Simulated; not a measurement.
Simulated. Plane-wave DFT: an element X is put into a periodic supercell of the crystal below and the atoms relax. X is one of the candidates, and is told by the neutral defect's formation energy over the elements (uncorrected), its moments where the run had spin, and its relaxed neighbours, eight at most.

```
cell
1.0
     3.1828    0.0000    0.0000
    -1.5914    2.7564    0.0000
     0.0000    0.0000    5.1852
Ga N
2 2
Direct
  0.6667 0.3333 0.4992
  0.3333 0.6667 0.9992
  0.6667 0.3333 0.8758
  0.3333 0.6667 0.3758
```

- host atoms in supercell: 36
- functional: PBEsol
- wave cutoff: 420 eV
- k mesh: 2, 2, 2
- k shift: 0.5, 0.5, 0.5 mesh steps
- gaussian smearing: 0.02 eV
- start displacement: 0 angstrom
- electrons started on: no chosen atoms
- candidate elements: S, Sc, Sr, Nb, In, Bi
- found formation energy: -1.803 eV
- found largest move from host sites: 0.104 angstrom

| supercell vector | supercell times a (host cell vectors) | supercell times b (host cell vectors) | supercell times c (host cell vectors) |
| --- | --- | --- | --- |
| A | -1 | 1 | 1 |
| B | -1 | -2 | 1 |
| C | 2 | 1 | 1 |

```
change element  change kind  change place a (host cell vectors)  change place b (host cell vectors)  change place c (host cell vectors)
             X        on Ga                             -0.3333                             -0.6667                              1.4992
```

| found neighbour element | found neighbour distance (angstrom) |
| --- | --- |
| N | 2.042 |
| N | 2.042 |
| N | 2.042 |
| N | 2.059 |

Question: Which element is X?

Answer: Sc.

Caveats: the atoms kept the symmetry of the start, so a distorted state could lie lower; the supercell is small.

Timing: 4 timed runs behind this (inputs of 4 to 36 atoms) took 1.8 to 22 s of wall time each, on 8 threads of Arm Neoverse V1. Of these: PBEsol single point (36 atoms), 4 s; PBEsol cell relaxation (4 atoms), 4.1 s; PBEsol relaxation (36 atoms), 22 s. Launch command: `dft run input.yaml --threads 8 --pin off --max-ram 16384MiB --backend cpu --events-out ev --progress --plain --runs-dir out`. The times give a sense of scale, and aren't a controlled comparison. The machines were shared, and the program was a development build.
